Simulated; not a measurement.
**LiInSi2O6: which input changes reach the field gradients?**

Cell: a COD entry whose atoms were relaxed with PBE, the cell held.

```xyz
20
Lattice="4.9035 -4.5275 0.0000 4.9035 4.5275 0.0000 -1.8843 0.0000 5.0424" Properties=species:S:1:pos:R:3 pbc="T T T"
Li    4.4324   -2.3311    1.2606
Li    3.4903    2.3311    3.7818
In    4.4324    3.5366    1.2606
In    3.4903   -3.5366    3.7818
Si    2.4456    0.7678    1.4113
Si    6.4193    0.7678    1.1099
Si    5.4772   -0.7678    3.6311
Si    1.5034   -0.7678    3.9325
O     0.8981    0.7570    0.8324
O     7.9667    0.7570    1.6888
O     7.0246   -0.7570    4.2101
O    -0.0440   -0.7570    3.3536
O     2.9483    2.2106    1.9043
O     5.9166    2.2106    0.6169
O     4.9745   -2.2106    3.1382
O     2.0061   -2.2106    4.4255
O     3.4190    0.2351    0.1948
O     5.4458    0.2351    2.3264
O     4.5037   -0.2351    4.8476
O     2.4769   -0.2351    2.7160
```

Atoms are numbered from 1 in the order listed; like atoms form one site, named after its first atom.

Reference run. The numbers come from a DFT calculation (PBE, plane waves and PAW, scalar-relativistic, 420 eV cutoff, Γ-centred 4×4×4 k-points, Fermi–Dirac smearing 0.02 eV).

It gives V_zz (10²¹ V/m²) O17 9.21 (η 0.19), In -3.60 (η 0.41), Si -2.61 (η 0.48), among others. Each of these runs changes the input as listed (caps on SCF iterations aside):

A. hamiltonian.xc: pbe → revpbe; magnetization: not typed → {spin_polarized: true}
B. scf.n_extra_bands: not typed → 8
C. kpoints.mp_grid.grid: [4, 4, 4] → [0, 4, 4]
D. scf.mixing.algorithm: not typed → anderson; scf.mixing.beta: not typed → 0.3
E. scf.initial_density.chi_scale: not typed → 0.0
F. scf.lower_state_search: not typed → light; scf.convergence.dr2_threshold: not typed → 1e-06

Question: Which of these changes matter for the gradients?

Answer: 

```json
{"run": "A", "O17 V_zz (η)": "9.28 (0.19)", "In V_zz (η)": "-3.65 (0.41)", "Si V_zz (η)": "-2.62 (0.48)", "largest change of a gradient tensor, all atoms": "0.08", "note": "converged; another functional"}
{"run": "B", "O17 V_zz (η)": "9.21 (0.19)", "In V_zz (η)": "-3.60 (0.41)", "Si V_zz (η)": "-2.61 (0.48)", "largest change of a gradient tensor, all atoms": "0.00", "note": "converged"}
{"run": "C", "O17 V_zz (η)": "–", "In V_zz (η)": "–", "Si V_zz (η)": "–", "largest change of a gradient tensor, all atoms": "–", "note": "refused: invalid value for `kpoints.mp_grid.grid`: each dimension must be in 1..=255"}
{"run": "D", "O17 V_zz (η)": "9.21 (0.19)", "In V_zz (η)": "-3.60 (0.41)", "Si V_zz (η)": "-2.61 (0.48)", "largest change of a gradient tensor, all atoms": "0.00", "note": "converged"}
{"run": "E", "O17 V_zz (η)": "9.21 (0.19)", "In V_zz (η)": "-3.60 (0.41)", "Si V_zz (η)": "-2.61 (0.48)", "largest change of a gradient tensor, all atoms": "0.00", "note": "converged"}
{"run": "F", "O17 V_zz (η)": "9.21 (0.19)", "In V_zz (η)": "-3.60 (0.41)", "Si V_zz (η)": "-2.61 (0.48)", "largest change of a gradient tensor, all atoms": "0.00", "note": "converged"}
```

Run A moves them most, on O13 (V_zz from 7.13 to 7.21); against its own size the tensor moves most on In among sites above 0.3 (by 0.05, V_zz from -3.60 to -3.65). Run C holds a mesh with a zero.

Run A changes hamiltonian.xc, magnetization together, so the table can't tell their shares apart.

On the reference run: At this cell the principal stresses reach 5 GPa in size with PBE, which can matter for small gradients. Without spin–orbit coupling (the program notes it for In) the gradients can shift by some per cent, and by up to a factor of two, as the program warns. With these PAW files V_zz is typically within 2 to 3 % of all-electron values, but misses above 10 % occur on Li.

Cost: 6 of the runs behind this (inputs of 20 atoms) took 12 to 88 s of wall time each (median 16 s), on 4 threads of Intel Xeon Platinum 8259CL (Skylake/Cascade Lake). Launch command: `dft run input.yaml --threads 4 --pin off --max-ram 8192MiB --backend cpu --events-out ev --progress --plain --runs-dir out`. The hosts were shared, and the program was a development build.
